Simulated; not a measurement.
**Straining TaRu**

Method: DFT r2SCAN, scalar-relativistic, plane waves, PAW. (500 eV cutoff, 14×14×14 k-mesh, Gaussian smearing of 0.10 eV, no spin polarisation)

Reference structure (relaxed):

```
Ta Ru
1.0
     3.15486    0.00000    0.00000
     0.00000    3.15486    0.00000
     0.00000    0.00000    3.15486
Ta Ru
1 1
Direct
  0.50000 0.50000 0.50000
  0.00000 0.00000 0.00000
```

Deformation: all cell vectors scaled alike, the atoms relaxed, all within the symmetry that the strain leaves. Energies are extrapolated to zero smearing.

Spin–orbit coupling is left out, which can shift energies with elements as heavy as these.

```tsv
strain (%)	ΔE (meV/atom)	a (Å)	b (Å)	c (Å)
-6.0	514.5	2.966	2.966	2.966
-4.0	213.6	3.029	3.029	3.029
-2.0	49.7	3.092	3.092	3.092
+0.0	0.0	3.155	3.155	3.155
+2.0	44.5	3.218	3.218	3.218
+4.0	166.9	3.281	3.281	3.281
+6.0	352.4	3.344	3.344	3.344
```

Question: What stiffness (1/V) d²E/dε² at zero strain does a cubic fit over all points give?

Answer: A cubic fit gives (1/V) d²E/dε² = 2461 GPa at zero strain (nine times the bulk modulus at fixed shape).

Cost: 7 of the runs behind this (r2SCAN single point; inputs of 2 atoms) took 9.2 to 13 s of wall time each (median 11 s), on one thread (processor not recorded). Launch command: `dft run input.yaml --threads 1 --pin off --max-ram 1331MiB --backend cpu --events-out ev --progress --plain --runs-dir out`. The program was a development build.
